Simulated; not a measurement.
**MnPt (P4/mmm): magnetic orders compared**

One table from this session's results is given with a row withheld; the runs are named, their logs left out.

Method: DFT PBE, scalar-relativistic, plane waves, PAW.

### The system as given

Symmetry: P4/mmm, No. 123, tetragonal system. The conventional cell has a = 2.938 Å, b = 2.938 Å, c = 3.505 Å, α = 90.00°, β = 90.00°, γ = 90.00°. Around Mn (site symmetry 4/mmm) lie 8 Pt at 2.72 Å and 4 Mn at 2.94 Å. Around Pt (site symmetry 4/mmm) lie 8 Mn at 2.72 Å and 4 Pt at 2.94 Å.

As a file:

```cif
data_structure
_symmetry_space_group_name_H-M 'P4/mmm'
_symmetry_Int_Tables_number 123
_cell_length_a 2.9382
_cell_length_b 2.9382
_cell_length_c 3.5051
_cell_angle_alpha 90.000
_cell_angle_beta 90.000
_cell_angle_gamma 90.000
_cell_volume 30.26
loop_
_atom_site_label
_atom_site_type_symbol
_atom_site_symmetry_multiplicity
_atom_site_Wyckoff_symbol
_atom_site_fract_x
_atom_site_fract_y
_atom_site_fract_z
_atom_site_occupancy
Mn1 Mn 1 a 0.00000 0.00000 0.00000 1
Pt1 Pt 1 d 0.50000 0.50000 0.50000 1
```

An earlier run at PBE left this cell at 15.129 Å³/atom and 0.00 GPa (16×16×12 mesh).

Set-up of the first run:

Contents of input.yaml:

```yaml
crystal:
  lattice:
    - [2.9381586035, 2.9381586035, 0.0]
    - [-2.9381586035, 2.9381586035, 0.0]
    - [0.0, 0.0, 3.5051265831]
  atoms:
    - { symbol: Mn, position: [0.0, 0.0, 0.0], spin: 3.5 }
    - { symbol: Pt, position: [0.5, 0.0, 0.5] }
    - { symbol: Mn, position: [0.5, 0.5, 0.0], spin: 3.5 }
    - { symbol: Pt, position: [1.0, 0.5, 0.5] }
basis:
  ecutwfc: 420
  ecutrho_ratio: 4
kpoints:
  mp_grid: { grid: [8, 8, 10] }
hamiltonian:
  xc: pbe
scf:
  occupations: { method: gaussian, width: 0.05 }
  lower_state_search: "off"
output:
  forces: true
  stress: true
  eigenvalues: true
  populations: true
magnetization:
  spin_polarized: true
```

On the command line:

```console
> dft run input.yaml --threads 2 --pin off --max-ram 5120MiB --backend cpu --events-out ev --progress --plain --runs-dir out
```

Steps of the session up to this table: Ferromagnetic, larger cell; Antiferromagnetic, propagation vector (1/2, 1/2, 0); Antiferromagnetic, propagation vector (1/2, 1/2, 1/2); Antiferromagnetic, propagation vector (0, 0, 1/2).

One of the session's tables, all rows but one given; the rest of the session is left out.

It belongs to the step «The orders side by side». 

| order | above the lowest (meV/atom) | largest moment (μB) | pressure (GPa) |
| --- | --- | --- | --- |
| ferromagnetic | ? | ? | ? |
| antiferromagnetic, propagation vector (1/2, 1/2, 0) | 0.0 | 3.81 | -4.0 |
| antiferromagnetic, propagation vector (1/2, 1/2, 1/2) | 32.1 | 3.76 | -3.7 |
| antiferromagnetic, propagation vector (0, 0, 1/2) | 106.0 | 3.85 | -0.8 |

Q: Estimate the row for ferromagnetic from the others.

As computed: above the lowest (meV/atom): 115.4; largest moment (μB): 3.88; pressure (GPa): 0.0. In the column «above the lowest (meV/atom)» it is the highest.

The first row is the run of the earlier session that started with parallel moments (-8211.2532 eV/atom).

Caveats from the session: Only these orders were tried, at zero temperature; the one found in experiment may not be among them.

Wall time of the runs, where recorded: PBE single point (6 runs, 4 atoms), 33 to 97 s each; PBE cell relaxation (2 runs, 2 to 4 atoms), 6.6 to 6.9 min each. They ran on 2 threads of Intel Xeon at 2.5 GHz (Skylake/Cascade Lake). This isn't a like-for-like benchmark. The hosts were shared, so the times are rough. The program was a development build.
